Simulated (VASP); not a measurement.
Set up this calculation in VASP 6.6.1, as the native input.

- Task: single point
- Functional: PBEsol
- Potentials or basis: VASP PAW PBE potentials, release 64 (Al, Cu)
- Cutoff: 520 eV
- k mesh: 12 × 12 × 12
- Occupations: gaussian, width 0.1 eV
- Spin: no spin polarisation
- Dipole correction: no
- Further INCAR settings: ALGO = Normal; EDIFF = 1e-06; NBANDS = 14

The structure of AlCu lies in POSCAR:

```
AlCu
1.0
    2.9225712750     -0.0299750900      0.0299750900
   -0.0299750900      2.9225712750      0.0299750900
    0.0299750900      0.0299750900      2.9225712750
Al Cu
1 1
Direct
    0.0000000000      0.0000000000      0.0000000000
    0.5000000000      0.5000000000      0.5000000000
```

The cell comes from a database or a generator and needn't be the stable form of this composition.

The cell isn't the ideal one: strained and moved within a subgroup.

These files were run (other wordings do the same):

INCAR

```
ALGO = Normal
EDIFF = 1E-6
ENCUT = 520
GGA = PS
ISIF = 2
ISMEAR = 0
LASPH = True
LCHARG = True
LELF = True
LREAL = False
LVHAR = True
LWAVE = False
NBANDS = 14
NELM = 60
PREC = Accurate
SIGMA = 0.1
```

KPOINTS

```
k-points
0
Gamma
  12 12 12
```

Potentials or basis: VASP PAW PBE potentials, release 64 (Al, Cu).

The run is started by

```sh
$ cat potpaw_PBE.64/Al/POTCAR potpaw_PBE.64/Cu/POTCAR > POTCAR
$ mpirun -np 1 vasp_std > vasp.out
```

Results of the run:

```
Pressure               : 5.8 GPa
Band gap on the k mesh : none (metal or under the smearing width)
```

Caveat: the PAW data sets were made with another functional, which shifts forces and pressure a little.

It took 32 s on 1 thread of AMD EPYC 9R45 96-Core Processor (Zen 5), with other jobs on the host, peak memory 0.16 GiB.
